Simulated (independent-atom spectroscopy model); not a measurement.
# Rb₂PtC₂: photoelectron survey

Material: Rb₂PtC₂, density 4.967 g/cm³ (from a cell in the Crystallography Open Database). Simulated without chemical shifts from Dirac-Slater cross sections, dipole angular factors and TPP-2M paths; analyser transmission is flat. The TPP-2M gap parameter is set to 0, which shortens the paths if the solid is an insulator. Listed are full shells bound by more than 14 eV, with kinetic energy above 150 eV and area above 1 % of the strongest (a doublet is listed only if both partners pass the cuts on binding and kinetic energy, and then whole if its stronger partner passes 1 %); Auger lines and the 2s levels of N, O and F are left out, and shallow levels are bands in real solids.

Conditions: photon energy 1486.7 eV, 90° between source and analyser.

Peaks as binding energy (eV) (assignment, relative intensity): 15.3 (Rb 4p3/2, 9.3), 16.3 (Rb 4p1/2, 4.8), 18.0 (C 2s, 1.1), 30.5 (Rb 4s, 6.0), 51.7 (Pt 5p3/2, 11.4), 65.3 (Pt 5p1/2, 4.9), 71.2 (Pt 4f7/2, 84.3), 74.5 (Pt 4f5/2, 66.2), 101.7 (Pt 5s, 5.2), 112.0 (Rb 3d5/2, 48.7), 113.0 (Rb 3d3/2, 33.6), 239.1 (Rb 3p3/2, 80.0), 248.7 (Rb 3p1/2, 41.0), 284.2 (C 1s, 20.4), 314.6 (Pt 4d5/2, 100.0), 326.7 (Rb 3s, 36.0), 331.6 (Pt 4d3/2, 66.7), 519.4 (Pt 4p3/2, 45.9), 609.1 (Pt 4p1/2, 15.9), 725.4 (Pt 4s, 13.9).

Question: How do the shares of the listed intensity compare with the atomic fractions?

Answer: Pt: 59.6 % of the intensity, 20.0 % of the atoms; Rb: 37.3 % of the intensity, 40.0 % of the atoms; C: 3.1 % of the intensity, 40.0 % of the atoms. Subshell cross sections and mean free paths differ from peak to peak.
